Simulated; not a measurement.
TiAu, 4 atoms in the cell. It takes space group Pmma (No. 51, orthorhombic). The conventional cell has a = 4.615 Å, b = 2.955 Å, c = 4.948 Å, α = 90.00°, β = 90.00°, γ = 90.00°. Au (site symmetry mm2) has 8 Ti at 2.83 to 2.90 Å and 4 Au at 2.89 to 2.96 Å as nearest neighbours. Around Ti (site symmetry mm2) lie 8 Au at 2.83 to 2.90 Å and 4 Ti at 2.91 to 2.96 Å. The cell is a database's computed one.

* Program: an electronic-structure code
* Task: relaxation of cell and atoms
* Functional: PBEsol
* Potentials or basis: built-in PAW
* Cutoff: 420 eV (not typed: the program's choice for these potentials)
* k mesh: 6 × 9 × 6
* Occupations: fermi-dirac, width 0.05 eV
* Spin: no spin polarisation
* Target pressure: 10 GPa
* Target pressure (GPa): 10

Potentials or basis: built-in PAW.

Launch:

```bash
$ dft run input.yaml --threads 2 --pin off --max-ram 5632MiB --backend cpu --events-out ev --progress --plain --runs-dir out
```

Hardware: 2 threads of AMD EPYC 9R45 96-Core Processor (Zen 5) (shared host).

**Question.** How long does it take, and how much memory?

**Answer.** It took 14 s on 2 threads of AMD EPYC 9R45 96-Core Processor (Zen 5), with other jobs on the host, peak memory 0.52 GiB. Counts: scf iterations 53, plane waves 1207, k points 80, bands 38, ion steps 8.
